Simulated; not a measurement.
## MgZn₂O₃: stable or not

It was relaxed at this level from a Materials Project cell.

All numbers below come from an electronic-structure code, DFT PBE, scalar-relativistic, plane waves, PAW. The final run on the 6-atom cell used 420 eV, a Γ-centred 12×12×4 mesh, 0.02 eV smearing and no spin polarisation.

```
Mg Zn O
1.0
     3.04791    0.00000    0.00000
    -1.52395    2.63957    0.00000
     0.00000    0.00000    7.43802
Mg Zn O
1 2 3
Direct
  0.00000 0.00000 0.00000
  0.33333 0.66667 0.66864
  0.66667 0.33333 0.33136
  0.33333 0.66667 0.16055
  0.66667 0.33333 0.83945
  0.00000 0.00000 0.50000
```

Energies over the elements count from the elements' standard structures at the same level (O₂ as a molecule), with no fitted energy shifts.

Question: These tests were run: energy against the elements; random kick, then relaxation without symmetry; phonons at Γ. What do they show?

Answer:

```tsv
test	result
energy against the elements	−1.745 eV/atom
random kick, then relaxation without symmetry	returns
phonons at Γ	lowest optical mode 109 cm⁻¹
```

It fails none of these tests. Competing phases weren't compared here. Phonons away from Γ weren't computed.

The kick test ran on a coarse mesh. The run for the phonons used a 12×12×4 k mesh.

Wall times, where recorded: PBE single point (6 atoms), 3.5 s; PBE cell relaxation (6 atoms), 53 s; PBE phonon run, 10 min. They ran on one thread of AMD EPYC 7R43 (Zen 3). Each time covers all that its run computed. The hosts were shared, and the program was a development build.
